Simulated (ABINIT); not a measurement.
The system is Sr3SnO.

```
Sn Sr O
1.0
     5.12000    0.00000    0.00000
     0.00000    5.12000    0.00000
     0.00000    0.00000    5.12000
Sn Sr O
1 3 1
Direct
  0.00000 0.00000 0.00000
  0.50000 0.50000 0.00000
  0.50000 0.00000 0.50000
  0.00000 0.50000 0.50000
  0.50000 0.50000 0.50000
```

Base run:

| Property | Result |
| --- | --- |
| Program | ABINIT 10.8.3 (patched build) |
| Functional | HCTH407 |
| Potentials or basis | JTH PAW PBE v2.0 sp |
| Cutoff | 626 eV |
| k mesh | 5 × 5 × 5 |
| Occupations | fermi-dirac, width 0.05 eV |
| Spin | no spin polarisation |

Its results: band gap on the k mesh none (metal or under the smearing width); pressure 3.0 GPa.

Question: The run is repeated on the same cell with these changes: functional from HCTH407 to PBE. What comes out?

Answer: Band gap on the k mesh none (metal or under the smearing width); pressure 1.4 GPa.

Caveats: spin-orbit coupling is left out, which moves the levels of the heavy elements; this set keeps more shells in the core, which shifts pressures and gaps; the PAW data sets were made with another functional, which shifts forces and pressure a little (some runs).

Wall times with 5 atoms in the input: PBE band structure, 3.1 min; HCTH407 band structure, 3.7 min. They ran on one thread of Arm Neoverse V1. Launch command: `abinit run.abi > log 2>&1`. Each time covers all that its run computed. The hosts were shared with other jobs, which can slow a run.
